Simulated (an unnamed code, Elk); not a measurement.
# Do two all-electron codes agree on AgI?

```
CELL_PARAMETERS angstrom
0.00000 3.08450 3.08450
3.08450 0.00000 3.08450
3.08450 3.08450 0.00000
ATOMIC_POSITIONS crystal
Ag 0.00000 0.00000 0.00000
I 0.50000 0.50000 0.50000
```

Atoms are numbered in the order listed.

The conventional cell has a = 6.169 Å, b = 6.169 Å, c = 6.169 Å, α = 90.00°, β = 90.00°, γ = 90.00°. Around Ag (atom 1) lie 6 I at 3.08 Å. I (atom 2) is surrounded by 6 Ag at 3.08 Å.

The cell is the one relaxed in the Materials Project (mp-22919), not relaxed further here; entries there can be hypothetical.

Spin–orbit coupling is left out, though it moves levels of the heavy atoms by tenths of an eV or more.

Levels of theory: DFT, PBE, all-electron LAPW, scalar-relativistic (unnamed code); DFT, PBE, all-electron APW+lo, Dirac cores, scalar-relativistic bands (Elk 11.2.3 with local patches).

For LAPW: a Γ-centred 9×9×9 k mesh, Fermi–Dirac smearing of 0.03 eV, basis error target 0.25 meV/atom, no spin polarisation. Elk uses a Γ-centred 8×8×8 k mesh, Fermi–Dirac smearing of 0.0136 eV, R·Kmax = 8 on the mean sphere radius, lmax = 10.

Levels are in eV from the valence-band top of each run, named by the unnamed code's filling and matched by band index.

| quantity | unnamed code | Elk | difference |
| --- | --- | --- | --- |
| band gap (eV) | 0.737 | 0.706 | -0.031 |
| third level below zero at W (0.500, 0.250, 0.750) | -2.470 | -2.476 | -0.006 |
| highest filled level at W (0.500, 0.250, 0.750) | -1.857 | -1.868 | -0.011 |
| lowest empty level at W (0.500, 0.250, 0.750) | 3.073 | 3.051 | -0.022 |
| third empty level at W (0.500, 0.250, 0.750) | 7.020 | 7.028 | +0.008 |
| third level below zero at X (0.500, 0.000, 0.500) | -2.628 | -2.629 | -0.001 |
| highest filled level at X (0.500, 0.000, 0.500) | -2.314 | -2.320 | -0.006 |
| lowest empty level at X (0.500, 0.000, 0.500) | 0.737 | 0.706 | -0.031 |
| third level below zero at Γ (0.000, 0.000, 0.000) | -1.273 | -1.278 | -0.005 |
| lowest empty level at Γ (0.000, 0.000, 0.000) | 0.988 | 0.967 | -0.021 |

(1) How closely do the listed levels (all under 8 eV) agree, and where least?

## Answers

(1) On average within 13 meV; the largest difference is 31 meV, for the lowest empty level at X (0.500, 0.000, 0.500). Mesh, smearing or basis can differ between the runs, so the differences give a measure of numerical error and don't rank the programs.

Wall-clock with 2 atoms in the input: unnamed code, 16 s, on one thread (processor not recorded). Time covers all that its run computed. The unnamed code was a development build.
